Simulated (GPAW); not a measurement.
# YSe (Fm-3m) in GPAW: convergence with smearing function

Aim: find how far smearing function must go before the results for YSe settle, at PBE. This setting moves, with any that are tied to it; all else stays.

Program: GPAW 26.7.0. These are calculated values, not measurements. Logs are shortened: lines on timing, memory, paths and dates and some standing lists are left out, and cuts for length are marked. The log counts tension as positive stress, the text compression.

### 1 The crystal as given

Symmetry: Fm-3m, No. 225, cubic system. The conventional cell has a = 5.703 Å, b = 5.703 Å, c = 5.703 Å, α = 90.00°, β = 90.00°, γ = 90.00°. Around Y (site symmetry m-3m) lie 6 Se at 2.85 Å. Se (site symmetry m-3m) is surrounded by 6 Y at 2.85 Å.

### 2 With smearing function fermi-dirac

The input, run.py:

```python
from ase.dft.bandgap import bandgap
from ase.io import read, write
from ase.units import GPa
from gpaw import GPAW, PW

atoms = read('YSe.xyz')

calc = GPAW(mode=PW(600),
            xc='PBE',
            kpts={'size': (8, 8, 8), 'gamma': True},
            occupations={'name': 'fermi-dirac', 'width': 0.1},
            nbands=19,
            convergence={'density': 1e-05, 'energy': 1e-05},
            maxiter=100,
            txt='gpaw.txt')
atoms.calc = calc
energy = atoms.get_potential_energy()
forces = atoms.get_forces()
stress = atoms.get_stress()
calc.write('gs.gpw')
write('result.traj', atoms)
print(f'Energy: {energy:.6f} eV')
print('Forces (eV/A):')
print(forces.round(4))
print('Stress (GPa):', (stress / GPa).round(3))
print('Fermi level:', round(calc.get_fermi_level(), 4), 'eV')
print(f'Gap: {bandgap(calc)[0]:.4f} eV, direct: {bandgap(calc, direct=True)[0]:.4f} eV')
```

The input, YSe.xyz:

```xyz
2
Lattice="0.0000000000 2.8515000000 2.8515000000 2.8515000000 0.0000000000 2.8515000000 2.8515000000 2.8515000000 0.0000000000" Properties=species:S:1:pos:R:3 pbc="T T T"
Y      2.8515000000      2.8515000000      2.8515000000
Se     0.0000000000      0.0000000000      0.0000000000
```

Potentials or basis: GPAW PAW data sets (gpaw-data 1.2.1), pw.

Command:

```bash
$ OMP_NUM_THREADS=1 python run.py
```

gpaw.txt:

```text
__  _  _
 | _ |_)|_||  |
 |__||  | ||/\| - 26.7.0

Input parameters:
  mode=PW(ecut=600.0),
  convergence={'density': 1e-05, 'energy': 1e-05},
  kpts=MonkhorstPack(size=(8, 8, 8), gamma=True),
  maxiter=100,
  nbands=19,
  occupations=Occupations(name='fermi-dirac', width=0.1),
  xc=XC(name='PBE')

Diagonalizing LCAO Hamiltonian
Converting LCAO to pw mode

                Y

       Se

Atoms  # Å, Bohr magnetons
|   | symbol |        x |        y |        z |    initial magnetic moments |
|---|--------|----------|----------|----------|-----------------------------|
| 0 |      Y | 2.851500 | 2.851500 | 2.851500 | ( 0.0000,  0.0000,  0.0000) |
| 1 |     Se | 0.000000 | 0.000000 | 0.000000 | ( 0.0000,  0.0000,  0.0000) |

Unit cell  # Å
| periodic |        x |        y |        z |  lengths |    angles |
|----------|----------|----------|----------|----------|-----------|
|      yes | 0.000000 | 2.851500 | 2.851500 | 4.032630 | 60.000000 |
|      yes | 2.851500 | 0.000000 | 2.851500 | 4.032630 | 60.000000 |
|      yes | 2.851500 | 2.851500 | 0.000000 | 4.032630 | 60.000000 |

Number of symmetries: 48
Symmetry operations  # r_c * U_cc + t_c -> r_c
|    | kind |            matrix            |
|----|------|------------------------------|
|  0 |  σ   |  1, 0, 0,  1, 0,-1,  1,-1, 0 |
|  1 |  C2  |  1, 0, 0,  1,-1, 0,  1, 0,-1 |
|  2 |  E   |  1, 0, 0,  0, 1, 0,  0, 0, 1 |
|  3 |  σ   |  1, 0, 0,  0, 0, 1,  0, 1, 0 |
|  4 |  C4  |  1, 0,-1,  1, 0, 0,  1,-1, 0 |
|  5 |  S6  |  1, 0,-1,  1,-1, 0,  1, 0, 0 |
|  6 |  σ   |  1, 0,-1,  0, 1,-1,  0, 0,-1 |
|  7 |  C3  |  1, 0,-1,  0, 0,-1,  0, 1,-1 |
|  8 |  S6  |  1,-1, 0,  1, 0, 0,  1, 0,-1 |
|  9 |  C4  |  1,-1, 0,  1, 0,-1,  1, 0, 0 |
| 10 |  C3  |  1,-1, 0,  0,-1, 1,  0,-1, 0 |
| 11 |  σ   |  1,-1, 0,  0,-1, 0,  0,-1, 1 |
| 12 |  σ   |  0, 1, 0,  1, 0, 0,  0, 0, 1 |
| 13 |  C4  |  0, 1, 0,  0, 1,-1, -1, 1, 0 |
| 14 |  C3  |  0, 1, 0,  0, 0, 1,  1, 0, 0 |
| 15 |  S6  |  0, 1, 0, -1, 1, 0,  0, 1,-1 |
| 16 |  C2  |  0, 1,-1,  1, 0,-1,  0, 0,-1 |
| 17 |  σ   |  0, 1,-1,  0, 1, 0, -1, 1, 0 |
| 18 |  S4  |  0, 1,-1,  0, 0,-1,  1, 0,-1 |
| 19 |  C4  |  0, 1,-1, -1, 1, 0,  0, 1, 0 |
| 20 |  C3  |  0, 0, 1,  1, 0, 0,  0, 1, 0 |
| 21 |  σ   |  0, 0, 1,  0, 1, 0,  1, 0, 0 |
| 22 |  S6  |  0, 0, 1,  0,-1, 1, -1, 0, 1 |
| 23 |  C4  |  0, 0, 1, -1, 0, 1,  0,-1, 1 |
| 24 |  S4  |  0, 0,-1,  1, 0,-1,  0, 1,-1 |
| 25 |  C3  |  0, 0,-1,  0, 1,-1,  1, 0,-1 |
| 26 |  C2  |  0, 0,-1,  0,-1, 0, -1, 0, 0 |
| 27 |  S6  |  0, 0,-1, -1, 0, 0,  0,-1, 0 |
| 28 |  S4  |  0,-1, 1,  1,-1, 0,  0,-1, 0 |
| 29 |  C4  |  0,-1, 1,  0, 0, 1, -1, 0, 1 |
| 30 |  C2  |  0,-1, 1,  0,-1, 0,  1,-1, 0 |
| 31 |  σ   |  0,-1, 1, -1, 0, 1,  0, 0, 1 |
| 32 |  C3  |  0,-1, 0,  1,-1, 0,  0,-1, 1 |
| 33 |  S6  |  0,-1, 0,  0, 0,-1, -1, 0, 0 |
| 34 |  S4  |  0,-1, 0,  0,-1, 1,  1,-1, 0 |
| 35 |  C2  |  0,-1, 0, -1, 0, 0,  0, 0,-1 |
| 36 |  C2  | -1, 1, 0,  0, 1, 0,  0, 1,-1 |
| 37 |  S6  | -1, 1, 0,  0, 1,-1,  0, 1, 0 |
| 38 |  S4  | -1, 1, 0, -1, 0, 1, -1, 0, 0 |
| 39 |  C3  | -1, 1, 0, -1, 0, 0, -1, 0, 1 |
| 40 |  S6  | -1, 0, 1,  0, 0, 1,  0,-1, 1 |
| 41 |  C2  | -1, 0, 1,  0,-1, 1,  0, 0, 1 |
| 42 |  C3  | -1, 0, 1, -1, 1, 0, -1, 0, 0 |
| 43 |  S4  | -1, 0, 1, -1, 0, 0, -1, 1, 0 |
| 44 |  C2  | -1, 0, 0,  0, 0,-1,  0,-1, 0 |
| 45 |  i   | -1, 0, 0,  0,-1, 0,  0, 0,-1 |
| 46 |  σ   | -1, 0, 0, -1, 1, 0, -1, 0, 1 |
| 47 |  C2  | -1, 0, 0, -1, 0, 1, -1, 1, 0 |

BZ-sampling:
  Number of BZ points: 512
  Number of IBZ points: 29

  Monkhorst-Pack size: [8, 8, 8]
  Monkhorst-Pack shift: [0.0625, 0.0625, 0.0625]

K-points  # in reciprocal-cell coordinates
|     |                                coordinates |     weight |
|-----|--------------------------------------------|------------|
|   0 | (  0.00000000,   0.00000000,   0.00000000) | 0.00195312 |
|   1 | (  0.12500000,   0.12500000,   0.00000000) | 0.01171875 |
|   2 | (  0.12500000,   0.12500000,   0.12500000) | 0.01562500 |
|   3 | (  0.25000000,   0.12500000,   0.12500000) | 0.02343750 |
|   4 | (  0.25000000,   0.25000000,   0.00000000) | 0.01171875 |
|   5 | (  0.25000000,   0.25000000,   0.12500000) | 0.04687500 |
|   6 | (  0.25000000,   0.25000000,   0.25000000) | 0.01562500 |
|   7 | (  0.37500000,   0.25000000,  -0.37500000) | 0.04687500 |
|   8 | (  0.37500000,   0.25000000,   0.12500000) | 0.04687500 |
|   9 | (  0.37500000,   0.25000000,   0.25000000) | 0.04687500 |
| ... |                                            |            |
|  28 | (  0.50000000,   0.50000000,   0.50000000) | 0.00781250 |

Plane wave coefficients: 1572
Cutoff: 600.0 eV

Spin-components: 1 (collinear spins)
Bands:           19
Projectors:      11
Spin-degeneracy: 2
Datatype:        complex128

Parallelization:
  kpt:    1
  domain: 1
  band:   1

Density:
  Valence electrons: 17.0
  Components: 1
  Grid points: [24 24 24]
  Charge: 0.0  # |e|

Potential:
  Grid points: [24 24 24]

species:
  Y:
    name:    Yttrium
    Z:       39.0
    valence: 11
    core:    28
    charge:  0.0  # [|e|]
    compensation charges:
      type: gauss
      rc: 0.40  # [Å]
      lmax: 2
    cutoffs:
      filter: 2.39  # [Å]
      core: 1.70  # [Å]
    projectors
    | kind |    occ | energy [eV] | rcut [Å] |
    |------|--------|-------------|----------|
    |   4s |  2.000 |     -47.973 |    1.328 |
    |   5s |  2.000 |      -4.101 |    1.328 |
    |   4p |  6.000 |     -27.921 |    1.318 |
    |   5p |  0.000 |      -1.441 |    1.318 |
    |   4d |  1.000 |      -2.517 |    1.286 |
    |    d |        |      24.695 |    1.286 |

    Using partial waves for Y as LCAO basis

  Se:
    name:    Selenium
    Z:       34.0
    valence: 6
    core:    28
    charge:  0.0  # [|e|]
    compensation charges:
      type: gauss
      rc: 0.27  # [Å]
      lmax: 2
    cutoffs:
      filter: 1.77  # [Å]
      core: 2.67  # [Å]
    projectors
    | kind |    occ | energy [eV] | rcut [Å] |
    |------|--------|-------------|----------|
    |   4s |  2.000 |     -17.277 |    0.847 |
    |   4p |  4.000 |      -6.512 |    1.005 |
    |    s |        |       9.935 |    0.847 |
    |    p |        |      20.699 |    1.005 |
    |    d |        |       0.000 |    0.847 |

    Using partial waves for Se as LCAO basis

Reference energy: -158194.916063  # eV

eigensolver:
  PPCG
  Converge bands: occupied
  niter=2

density mixing:
  MSR1-Mixer
  Pratt-step length: 0.05
  Maximum mixing coefficient: 0.75
  Old densities: 10
  SVD Regularization: 0.005
  Good broyden scale: 1.0
  Trust region scale: 1.0
  Backstep threshold: 4.0
  History deletion threshold: 6.0
  Fourier metric: weight=20.0, sigma=0.015

occupation numbers:
  Fermi-Dirac:
    width: 0.1000  # eV

poisson solver:
  ecut: 4800.0  # eV

xc functional:
  name: PBE with 2 nearest neighbor stencil

convergence criteria:
- Maximum integral of absolute [dens]ity change: 1e-05 electrons / valence electron
- Maximum [total energy] change in last 3 cyles: 1e-05 eV / valence electron
- Maximum integral of absolute [eigenst]ate change: 4e-08 eV^2 / valence electron
maximum number of iterations: 100

SCF iterations
|iter     | |      energy | eigst |  dens |
|---------|-|-------------|-------|-------|
|iter:   1| |  -11.806862 | -0.20 |       |
|iter:   2| |  -11.792877 | -2.44 | -1.35 |
|iter:   3| |  -11.744150 | -2.40 | -1.39 |
|iter:   4| |  -11.747256 | -3.94 | -1.92 |
|iter:   5| |  -11.747958 | -4.26 | -2.30 |
|iter:   6| |  -11.747966 | -6.44 | -3.48 |
|iter:   7| |  -11.747968c| -7.43c| -3.89 |
|iter:   8| |  -11.747968c| -7.86c| -4.82 |
|iter:   9| |  -11.747968c| -8.53c| -5.61c|

Converged in 9 steps
Energy contributions relative to reference atoms: (reference = -158194.916063)

Energy contributions:
  Kinetic:          14.668104
  Coulomb:         -13.033217
  Zero:             -0.228095
  External:          0.000000
  Xc:              -13.135614
  Entropy:          -0.038294
  Spinorbit:         0.000000
  ----------------------------
  Free energy:     -11.767115
  Extrapolated:    -11.747968

dipole moment: (-20.968716, -20.968716, -20.968716)  # |e|*Ang

Fermi level: 9.598
Eigenvalues  # (at kpt = [0.000, 0.000, 0.000])
| band index |      eig [eV] | occ [0-2] |
|------------|---------------|-----------|
|          0 |       -34.023 |     2.000 |
|        ... |               |           |
|          3 |       -14.010 |     2.000 |
|          4 |        -5.622 |     2.000 |
|          5 |         6.566 |     2.000 |
|          6 |         6.566 |     2.000 |
|          7 |         6.566 |     2.000 |
|          8 |         9.386 |     1.785 |
[... 8 lines left out ...]
|         17 |        21.722 |     0.000 |
|         18 |        23.404 |     0.000 |

No gap
No difference between direct/indirect transitions

Forces  # eV/Ang
|        x |        y |        z |
|----------|----------|----------|
| -0.00000 | -0.00000 | -0.00000 |  # Y    0
| -0.00000 |  0.00000 | -0.00000 |  # Se   1

Stress tensor  # eV/Ang^3
|         x |         y |         z |
|-----------|-----------|-----------|
| -0.017526 |  0.000000 |  0.000000 |
|  0.000000 | -0.017526 | -0.000000 |
|  0.000000 | -0.000000 | -0.017526 |

# Writing to gs.gpw (mode='')
```

stdout:

```text
Energy: -11.747968 eV
Forces (eV/A):
[[-0. -0. -0.]
 [-0.  0. -0.]]
Stress (GPa): [-2.808 -2.808 -2.808 -0.     0.     0.   ]
Fermi level: 9.5982 eV
Gap: 0.0000 eV, direct: 0.0000 eV
```

Run time: 13 s. Hardware: 1 thread of Arm Neoverse V2, shared host; peak memory 0.16 GiB.

What came out:

```
Free energy            : -11.7671 eV
Pressure               : 2.8 GPa
Band gap on the k mesh : none (metal or under the smearing width)
```

### 3 With smearing function gaussian

run.py, as its differences from that of step 2:

```diff
@@ -10,3 +10,3 @@
             kpts={'size': (8, 8, 8), 'gamma': True},
-            occupations={'name': 'fermi-dirac', 'width': 0.1},
+            occupations={'name': 'methfessel-paxton', 'order': 0, 'width': 0.1},
             nbands=19,
```

YSe.xyz is that of step 2.

Potentials or basis: GPAW PAW data sets (gpaw-data 1.2.1), pw.

Command:

```bash
$ OMP_NUM_THREADS=1 python run.py
```

Run time: 13 s. Hardware: 1 thread of Arm Neoverse V2, shared host; peak memory 0.16 GiB.

It converged, with:

| Item | Value |
| --- | --- |
| Free energy | -11.7493 eV |
| Pressure | 2.8 GPa |
| Band gap on the k mesh | none (metal or under the smearing width) |

### 4 With smearing function marzari-vanderbilt

run.py, as its differences from that of step 3:

```diff
@@ -10,3 +10,3 @@
             kpts={'size': (8, 8, 8), 'gamma': True},
-            occupations={'name': 'methfessel-paxton', 'order': 0, 'width': 0.1},
+            occupations={'name': 'marzari-vanderbilt', 'width': 0.1},
             nbands=19,
```

YSe.xyz is that of step 3.

Command:

```bash
$ OMP_NUM_THREADS=1 python run.py
```

Run time: 13 s. Hardware: 1 thread of Arm Neoverse V2, shared host; peak memory 0.16 GiB.

The run converged. Its results:

```yaml
Free_energy: -11.7449 eV
Pressure: 2.8 GPa
Band_gap_on_the_k_mesh: none (metal or under the smearing width)
```

### 5 With smearing function methfessel-paxton

run.py, as its differences from that of step 4:

```diff
@@ -10,3 +10,3 @@
             kpts={'size': (8, 8, 8), 'gamma': True},
-            occupations={'name': 'marzari-vanderbilt', 'width': 0.1},
+            occupations={'name': 'methfessel-paxton', 'width': 0.1, 'order': 1},
             nbands=19,
```

YSe.xyz is that of step 4.

Command:

```bash
$ OMP_NUM_THREADS=1 python run.py
```

Wall time 13 s (1 thread of Arm Neoverse V2, shared host); peak memory 0.16 GiB.

The run converged. Its results:

```yaml
Free_energy: -11.7453 eV
Pressure: 2.8 GPa
Band_gap_on_the_k_mesh: none (metal or under the smearing width)
```

### 6 With smearing function tetrahedron-method

run.py, as its differences from that of step 5:

```diff
@@ -10,3 +10,3 @@
             kpts={'size': (8, 8, 8), 'gamma': True},
-            occupations={'name': 'methfessel-paxton', 'width': 0.1, 'order': 1},
+            occupations={'name': 'tetrahedron-method'},
             nbands=19,
```

YSe.xyz is that of step 5.

Potentials or basis: GPAW PAW data sets (gpaw-data 1.2.1), pw.

Command:

```bash
$ OMP_NUM_THREADS=1 python run.py
```

Run time: 13 s. Hardware: 1 thread of Arm Neoverse V2, shared host; peak memory 0.16 GiB.

It converged, with:

- Free energy: -11.6581 eV
- Pressure: 3.1 GPa
- Band gap on the k mesh: none (metal or under the smearing width)

### 7 With smearing function improved-tetrahedron-method

run.py, as its differences from that of step 6:

```diff
@@ -10,3 +10,3 @@
             kpts={'size': (8, 8, 8), 'gamma': True},
-            occupations={'name': 'tetrahedron-method'},
+            occupations={'name': 'improved-tetrahedron-method'},
             nbands=19,
```

YSe.xyz is that of step 6.

Command:

```bash
$ OMP_NUM_THREADS=1 python run.py
```

Wall time 13 s (1 thread of Arm Neoverse V2, shared host); peak memory 0.16 GiB.

Results (log left out):

```
Free energy            : -11.7606 eV
Pressure               : 2.7 GPa
Band gap on the k mesh : none (metal or under the smearing width)
```

### 8 With smearing function fixed

run.py, as its differences from that of step 7:

```diff
@@ -10,3 +10,3 @@
             kpts={'size': (8, 8, 8), 'gamma': True},
-            occupations={'name': 'improved-tetrahedron-method'},
+            occupations={'width': 0.0},
             nbands=19,
```

YSe.xyz is that of step 7.

Command:

```bash
$ OMP_NUM_THREADS=1 python run.py
```

Run time: 13 s. Hardware: 1 thread of Arm Neoverse V2, shared host; peak memory 0.16 GiB.

The run converged. Its results:

```yaml
Free_energy: -11.7444 eV
Pressure: 2.8 GPa
Band_gap_on_the_k_mesh: none (metal or under the smearing width)
```

### 9 Summary

| smearing function | energy less the tightest run, at zero smearing (meV/atom) | pressure (GPa) | SCF cycles | CPU time (s) | peak memory (GiB) |
| --- | --- | --- | --- | --- | --- |
| fermi-dirac | -1.78 | 2.81 | 9 | 13 | 0.16 |
| gaussian | -0.52 | 2.78 | 9 | 13 | 0.16 |
| marzari-vanderbilt | -0.26 | 2.78 | 9 | 13 | 0.16 |
| methfessel-paxton | -0.19 | 2.78 | 9 | 13 | 0.16 |
| tetrahedron-method | 43.14 | 3.12 | 9 | 13 | 0.16 |
| improved-tetrahedron-method | -8.08 | 2.66 | 9 | 13 | 0.16 |
| fixed | 0.00 | 2.79 | 9 | 13 | 0.16 |

Not settled before the last step: the energy (to 1 meV/atom), the pressure (to 0.1 GPa). Narrower smearing needs a denser k mesh, so at a fixed mesh the narrowest width isn't the most accurate. The tightest run that finished is the yardstick and may itself not be fully converged.
